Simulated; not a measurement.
Runs of the program on MoPt. It takes space group Pmma (No. 51, orthorhombic). The conventional cell has a = 4.477 Å, b = 2.734 Å, c = 4.958 Å, α = 90.00°, β = 90.00°, γ = 90.00°. Around Pt (site symmetry mm2) lie 4 Pt at 2.73 to 2.76 Å and 8 Mo at 2.76 to 2.84 Å. Around Mo (site symmetry mm2) lie 4 Mo at 2.73 to 2.75 Å and 8 Pt at 2.76 to 2.84 Å. The cell comes from a database or a generator and needn't be the stable form of this composition.

```tsv
task	level	cutoff (eV)	basis error allowed	pressure (GPa)	largest force (eV/Å)
band structure	r2SCAN	259	0.002 eV/atom	-0.8	0.07
single point	PBEsol	279	0.001 eV/atom	-5.7	0.16
band structure	LDA	259	0.002 eV/atom	(a)	0.18
band structure	PBEsol	259	0.002 eV/atom	-5.7	0.16
```

Alike in all rows: potentials or basis all-electron LAPW, scalar-relativistic; no spin polarisation; cell as given; k mesh 6 × 10 × 6; smearing fermi-dirac 0.05 eV.

Problem. Estimate the missing entries.

Solution. (a) -10.7.

Not every run made on this cell is shown here.

Time and hardware: 4 timed runs behind this (inputs of 4 atoms) needed 1.8 to 2 min of wall time each, on 2 threads of Arm Neoverse V1 or Arm Neoverse V2. The hosts were shared, so the times are rough. The program was a development build.
